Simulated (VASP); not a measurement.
Set up this calculation in VASP 6.6.1, as the native input.

```yaml
Task: single point
Functional: PBEsol
Potentials_or_basis: VASP PAW PBE potentials, release 64 (Cr_pv, Al, N)
Cutoff: 450 eV
k_mesh: 3 × 3 × 2
Occupations: gaussian, width 0.03 eV
Spin: collinear spin, ferromagnetic start
Hubbard_terms: Cr d U = 3 eV
Dq: -1
Further_INCAR_settings: LREAL = Auto; ALGO = Normal; EDIFF = 1e-05; NELECT = 138.0
```

The structure of Al15CrN16 (a cell with a defect) lies in POSCAR:

```
Al15CrN16
1.0
    6.2200008610      0.0000000000      0.0000000000
   -3.1100004305      5.3866787572      0.0000000000
    0.0000000000      0.0000000000      9.9600000000
Cr Al N
1 15 16
Direct
    0.3333333333      0.1666666667      0.0000000000
    0.3333333333      0.1666666667      0.5000000000
    0.3333333333      0.6666666667      0.0000000000
    0.3333333333      0.6666666667      0.5000000000
    0.8333333333      0.1666666667      0.0000000000
    0.8333333333      0.1666666667      0.5000000000
    0.8333333333      0.6666666667      0.0000000000
    0.8333333333      0.6666666667      0.5000000000
    0.1666666667      0.3333333333      0.2500000000
    0.1666666667      0.3333333333      0.7500000000
    0.1666666667      0.8333333333      0.2500000000
    0.1666666667      0.8333333333      0.7500000000
    0.6666666667      0.3333333333      0.2500000000
    0.6666666667      0.3333333333      0.7500000000
    0.6666666667      0.8333333333      0.2500000000
    0.6666666667      0.8333333333      0.7500000000
    0.3333333333      0.1666666667      0.1910000000
    0.3333333333      0.1666666667      0.6910000000
    0.3333333333      0.6666666667      0.1910000000
    0.3333333333      0.6666666667      0.6910000000
    0.8333333333      0.1666666667      0.1910000000
    0.8333333333      0.1666666667      0.6910000000
    0.8333333333      0.6666666667      0.1910000000
    0.8333333333      0.6666666667      0.6910000000
    0.1666666667      0.3333333333      0.4410000000
    0.1666666667      0.3333333333      0.9410000000
    0.1666666667      0.8333333333      0.4410000000
    0.1666666667      0.8333333333      0.9410000000
    0.6666666667      0.3333333333      0.4410000000
    0.6666666667      0.3333333333      0.9410000000
    0.6666666667      0.8333333333      0.4410000000
    0.6666666667      0.8333333333      0.9410000000
```

These files were run (other wordings do the same):

INCAR

```
ALGO = Normal
EDIFF = 1E-5
ENCUT = 450
GGA = PS
ISIF = 2
ISMEAR = 0
ISPIN = 2
LASPH = True
LCHARG = False
LDAU = True
LDAUJ = 0 0 0
LDAUL = 2 -1 -1
LDAUPRINT = 1
LDAUTYPE = 2
LDAUU = 3 0 0
LMAXMIX = 4
LORBIT = 11
LREAL = Auto
LWAVE = False
MAGMOM = 0.4 0 0 0 0 0 0 0 0 0 0 0 0 0 0 0 0 0 0 0 0 0 0 0 0 0 0 0 0 0 0 0
NELECT = 138.0
NELM = 120
PREC = Accurate
SIGMA = 0.03
```

KPOINTS

```
k-points
0
Gamma
  3 3 2
```

Potentials or basis: VASP PAW PBE potentials, release 64 (Cr_pv, Al, N).

The run is started by

```bash
$ cat potpaw_PBE.64/Cr_pv/POTCAR potpaw_PBE.64/Al/POTCAR potpaw_PBE.64/N/POTCAR > POTCAR
$ mpirun -np 1 vasp_std > vasp.out
```

It gave:

- Largest force: 3.093 eV/Å
- Band gap on the k mesh: 0.07 eV, direct
- Net moment: 0.00 μB per cell
- Site moments: Cr -0.45; Al +0.00, -0.00, +0.01; N +0.01, -0.00, +0.00 μB
- Valence electrons inside the program's atomic spheres: Cr 11.20; Al 0.82; N 3.82, 3.85, 3.84, 3.83

Caveat: the cell is charged against a uniform background, so pressure and absolute levels hang on convention; the PAW data sets were made with another functional, which shifts forces and pressure a little.

It took 24 min on 1 thread of Intel(R) Xeon(R) Platinum 8259CL CPU @ 2.50GHz (Skylake/Cascade Lake), with other jobs on the host, peak memory 0.61 GiB.
